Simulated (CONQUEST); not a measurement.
ZrSeS: equation of state with PBE

Crystal: ZrSeS.

```
Zr Se S
1.0
     3.75002    0.00000    0.00000
     0.00000    6.23482    0.00000
     0.00000    0.00000    6.49523
Zr Se S
2 2 2
Direct
  0.00000 0.01251 0.00000
  0.50000 0.01251 0.50000
  0.00000 0.75338 0.33333
  0.50000 0.75338 0.83333
  0.00000 0.23411 0.66667
  0.50000 0.23411 0.16667
```

The cell comes from a database or a generator and needn't be the stable form of this composition.

- Program: CONQUEST 1.3
- Task: equation of state
- Functional: PBE
- Potentials or basis: PseudoDojo NC PBE, DZP, grid of 36 × 60 × 64 points
- k mesh: 7 × 5 × 4
- Occupations: fermi-dirac, width 0.05 eV
- Spin: no spin polarisation

| Item | Value |
| --- | --- |
| Equilibrium volume | 25.55 Å³/atom |
| Bulk modulus at fixed shape and positions | 80 GPa |
| Pressure derivative of the bulk modulus | 4.0 |

Energy against volume, from the lowest point:
```
volume (Å³/atom)  energy (meV/atom)
          23.792              33.63
          24.298              16.17
          24.804               5.17
          25.311               0.01
          25.817               0.00
          26.323               4.98
          26.829              14.12
```

All runs of the series together: 9.3 min on 1 thread of Intel(R) Xeon(R) Platinum 8488C (Sapphire Rapids), with other jobs on the host.

Caveat: the DZP basis gives volumes some 2 % larger than converged bases do, and moduli off by several per cent; the cell was scaled at fixed shape and fractional positions, which overstates the stiffness of a crystal with free parameters, most of all of layers and chains; this functional lacks dispersion, which binds the layers, so the pressure and a relaxed spacing across them are unreliable; the basis of atomic orbitals isn't converged, which shifts pressures, moduli and gaps.
